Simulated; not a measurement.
## What is wrong with this input? (MoC)

The input below was meant for crystalline MoC, with PBE, plane waves and PAW.

```yaml
crystal:
  lattice:
    - [2.9119914325, 0.0, 0.0]
    - [-1.4559957163, 2.5218585562, 0.0]
    - [0.0, 0.0, 2.82037804]
  atoms:
    - { symbol: Mo, position: [0.0, 0.0, 0.0], spin: 2.0 }
    - { symbol: C, position: [0.3333333333, 0.6666666667, 0.5] }
basis:
  ecutwfc: 420
kpoints:
  mp_grid: { grid: [18, 18, 14] }
hamiltonian:
  xc: pbe
scf:
  occupations: { method: gaussian, width: 0.1 }
output:
  forces: true
  stress: true
  eigenvalues: true
  populations: true
magnetization:
  spin_polarized: false
```

From the log:

```text
Error: inconsistent input (magnetization.spin_polarized): false but per-atom `spin:`, `per_species`, `initial_magnetization`, `magnetic_field`, or `spin_locking` is set
```

**Question.** What is wrong, and how is it cured?

**Answer.** The fault is starting moments without spin polarisation. Moments need two spin channels. The cure is the moments removed, as this run is meant to be without spin (a magnetic crystal would need spin polarisation switched on instead).

Mended input, as a difference:

```diff
 crystal:
   atoms:
-    - { symbol: Mo, position: [0.0, 0.0, 0.0], spin: 2.0 }
+    - { symbol: Mo, position: [0.0, 0.0, 0.0] }
-magnetization:
-  spin_polarized: false
```

With the mended input the run converges and gives a pressure of 1.53 GPa, no gap.